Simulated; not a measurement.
The system is NaFeAs.

```
CELL_PARAMETERS angstrom
3.87677 0.00000 0.00000
0.00000 3.87677 0.00000
0.00000 0.00000 7.32217
ATOMIC_POSITIONS crystal
As 0.00000 0.50000 0.78628
As 0.50000 0.00000 0.21372
Fe 0.50000 0.50000 0.00000
Fe 0.00000 0.00000 0.00000
Na 0.50000 0.00000 0.64282
Na 0.00000 0.50000 0.35718
```

The cell is a database's computed one.

| Property | Result |
| --- | --- |
| Program | unnamed code |
| Task | relaxation of cell and atoms |
| Functional | RPBE |
| Potentials or basis | built-in PAW |
| Cutoff | 420 eV (not typed: the program's choice for these potentials) |
| k mesh | 7 × 7 × 4 |
| Occupations | fermi-dirac, width 0.05 eV |
| Spin | collinear spin, ferromagnetic start |
| Starting moments | [0.0, 0.0, 3.0, 3.0, 0.0, 0.0] μB |

At the start: volume 18.34 Å³/atom.

Problem. Where does the relaxation end?

Solution. It ends after 5 steps and the volume is 18.99 Å³/atom (+3.5 %); space group P4/nmm (No. 129, to 0.05 Å); moment 4.84 μB per cell.

The path:
```
step  energy change (eV)  largest force (eV/Å)  volume (Å³)
   1              0.0000                0.2324       110.05
   2             -0.0223                0.0494       112.77
   3             -0.0244                0.0038       113.73
   4             -0.0246                0.0027       113.92
   5             -0.0254                0.0027       113.92
```

Final structure:
```xyz
6
Lattice="3.8904 0.0000 0.0000 0.0000 3.8904 0.0000 0.0000 0.0000 7.5265" Properties=species:S:1:pos:R:3 pbc="T T T"
As    0.0000    1.9452    5.9814
As    1.9452    0.0000    1.5451
Fe    1.9452    1.9452    0.0000
Fe    0.0000    0.0000    0.0000
Na    1.9452    0.0000    4.8555
Na    0.0000    1.9452    2.6710
```

Caveat: the plane-wave basis is chosen anew once the cell has moved, so the energies of steps on either side of that aren't comparable; only a ferromagnetic start was run, and an antiferromagnetic order may lie lower in energy; the PAW data sets come from PBE, with cores solved anew for the run's functional, which leaves a small shift of forces and pressure.

Timing: the RPBE cell relaxation behind this (6 atoms in its input) took 23 s (wall time) on 2 threads of AMD EPYC 9R45 (Zen 5), with a peak memory of 0.67 GiB. The command was `dft run input.yaml --threads 2 --pin off --max-ram 5632MiB --backend cpu --events-out ev --progress --plain --runs-dir out`. The host was shared with other jobs. The program was a development build.
